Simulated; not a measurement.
Input file:

```yaml
crystal:
  lattice:
    - [4.1032991169, 0.0, 0.0]
    - [-2.0516495585, 3.5535612746, 0.0]
    - [0.0, 0.0, 6.2836]
  atoms:
    - { symbol: Ti, position: [0.0, 0.0, 0.0] }
    - { symbol: Ti, position: [0.0, 0.0, 0.5] }
    - { symbol: Sb, position: [0.3333333333, 0.6666666667, 0.25] }
    - { symbol: Sb, position: [0.6666666667, 0.3333333333, 0.75] }
basis:
  ecutwfc: 420
kpoints:
  mp_grid: { grid: [12, 12, 8] }
hamiltonian:
  xc: pbesol
scf:
  occupations: { method: gaussian, width: 0.1 }
output:
  forces: true
  stress: true
  eigenvalues: true
  populations: true
```

Run as
```bash
dft run input.yaml --threads 1 --pin off --max-ram 2560MiB --backend cpu --events-out ev --progress --plain --runs-dir out
```

Level of theory: DFT PBEsol, scalar-relativistic, plane waves, PAW.

Abridged output (iterations and final results):

```
SCF iter   1: F=—  HF=-17765.897010 eV  |F-HF|=—  |Δ(HF+E_count)|=         —  Δρ=5.12e-3  dr2=1.87e-2  ethr=1.77e-3  ⟨swp⟩=6.0  Hψ=13636  notcnv=0
SCF iter   2: F=—  HF=-17765.892504 eV  |F-HF|=—  |Δ(HF+E_count)|=   4.51e-3  Δρ=1.85e-3  dr2=2.01e-3  ethr=3.46e-5  ⟨swp⟩=2.9  Hψ=6668  notcnv=0  defer=76
SCF iter   3: F=—  HF=-17765.892204 eV  |F-HF|=—  |Δ(HF+E_count)|=   3.00e-4  Δρ=5.56e-4  dr2=2.58e-4  ethr=3.72e-6  ⟨swp⟩=3.0  Hψ=5643  notcnv=0  defer=76
SCF iter   4: F=—  HF=-17765.892188 eV  |F-HF|=—  |Δ(HF+E_count)|=   1.64e-5  Δρ=1.26e-4  dr2=2.57e-5  ethr=4.77e-7  ⟨swp⟩=2.0  Hψ=3691  notcnv=0  defer=76
SCF iter   5: F=—  HF=-17765.892187 eV  |F-HF|=—  |Δ(HF+E_count)|=   3.86e-7  Δρ=4.14e-5  dr2=2.15e-6  ethr=4.77e-8  ⟨swp⟩=2.0  Hψ=3871  notcnv=0  defer=76
SCF iter   6: F=—  HF=-17765.892187 eV  |F-HF|=—  |Δ(HF+E_count)|=   5.32e-9  Δρ=1.55e-5  dr2=4.30e-7  ethr=3.98e-9  ⟨swp⟩=2.0  Hψ=4868  notcnv=0  defer=76
SCF iter   7: F=-17765.892187 eV  HF=-17765.892187 eV  |F-HF|=1.76e-9  |Δ(HF+E_count)|=   2.06e-9  Δρ=4.17e-6  dr2=1.56e-8  ethr=1.85e-10  ⟨swp⟩=7.7  Hψ=10852  notcnv=0
SCF 1 converged in 7 iterations: F = -17765.892187 eV  dr2 = 1.56e-8
SCF converged after 7 iterations
Free energy (F): -17765.892187 eV
Harris-Foulkes:  -17765.892187 eV  (|F-HF|=1.76e-9)
Internal energy: -17765.873472 eV  (E = F + TS)
E sigma→0 (E₀):  -17765.882829 eV
Entropy (-TS):   -0.018716 eV (-4.679 meV/atom)
Fermi energy:    11.597837 eV
--- Per-component energies (eV) ---
  E_band       = -647.571474
  E_kinetic    = 958.123528
  E_local      = -4825.145885  (includes V_loc(G=0)·N_el)
  E_nonlocal   = 751.667337
  E_hartree    = 2120.059539
  E_xc         = -467.969754
  E_vxc        = -435.938614  (∫ρ·V_xc dr)
  E_paw        = -11048.495654  (= ΣΔE_a)
  E_vpaw       = -1336.392927  (= ΣTr[D̂ρ^β])
  E_aug_tail   = 0.000221  (compensation charges beyond the density's cutoff)
  E_ewald      = -5255.055285
  E_core_change = 0.942483  (= ΣΔE_core)
  E_smearing   = -0.018716  (= −TS)
--- Forces (eV/Å), atoms counted from 1 ---
  atom   1  Ti     0.00000000     0.00000000     0.00000000
  atom   2  Ti     0.00000000     0.00000000     0.00000000
  atom   3  Sb     0.00000000     0.00000000     0.00000000
  atom   4  Sb     0.00000000     0.00000000     0.00000000
--- Stress (GPa, compression-positive) ---
       -6.080410       0.000000       0.000000
        0.000000      -6.080410       0.000000
        0.000000       0.000000      -6.251055
  P = ⅓ Tr σ = -6.1373 GPa (-61.373 kbar)
--- Band table (eV; the first three rows and the last of 95) ---
  k-point 0: bands = ["-45.6148", "-45.5985", "-22.0606", "-22.0606", "-22.0417", "-22.0417", "-21.9097", "-21.7302", "-16.9663", "-16.9663", "-16.9451", "-16.9451", "-16.9390", "-16.9346", "-16.9300", "-16.9300", "-16.9211", "-16.9211", "0.4487", "2.6900", "6.3788", "9.1101", "9.1101", "10.5504", "11.3339", "11.3339", "11.5837", "11.5837", "12.5143", "12.5143", "12.8235", "12.8235", "13.2486"]
  k-point 1: bands = ["-45.6141", "-45.5991", "-22.0599", "-22.0599", "-22.0424", "-22.0424", "-21.9030", "-21.7371", "-16.9655", "-16.9655", "-16.9459", "-16.9459", "-16.9388", "-16.9347", "-16.9296", "-16.9296", "-16.9215", "-16.9215", "0.5033", "2.5298", "6.6233", "9.1616", "9.1616", "10.5352", "11.3108", "11.3108", "11.3699", "11.3699", "12.4507", "12.4507", "12.9680", "13.1400", "13.1400"]
  k-point 2: bands = ["-45.6124", "-45.6009", "-22.0578", "-22.0578", "-22.0444", "-22.0444", "-21.8838", "-21.7568", "-16.9633", "-16.9633", "-16.9482", "-16.9482", "-16.9383", "-16.9352", "-16.9287", "-16.9287", "-16.9224", "-16.9224", "0.6655", "2.1499", "7.2513", "9.3150", "9.3150", "10.3826", "10.8199", "10.8199", "11.4750", "11.4750", "12.2933", "12.2933", "12.4773", "13.5194", "13.7397"]
  k-point 94: bands = ["-45.6058", "-45.6058", "-22.0629", "-22.0629", "-22.0582", "-22.0582", "-21.8205", "-21.8205", "-16.9573", "-16.9573", "-16.9560", "-16.9560", "-16.9308", "-16.9308", "-16.9230", "-16.9230", "-16.9200", "-16.9200", "2.5686", "2.5686", "7.4516", "7.4516", "8.0437", "8.0437", "9.7383", "9.7383", "11.8460", "11.8460", "12.1446", "12.1446", "12.9087", "12.9087", "12.9233"]
--- Löwdin populations: 4 sites ---
  site symbol q [e]
     0     Ti     11.5052
     1     Ti     11.5052
     2     Sb     15.3708
     3     Sb     15.3708
  spilling = 0.004591 (of n_electrons = 54.000000)
```

Self-consistency was reached.

It took 20 s on 1 thread of Arm Neoverse V1 (shared host), peak memory 0.48 GiB.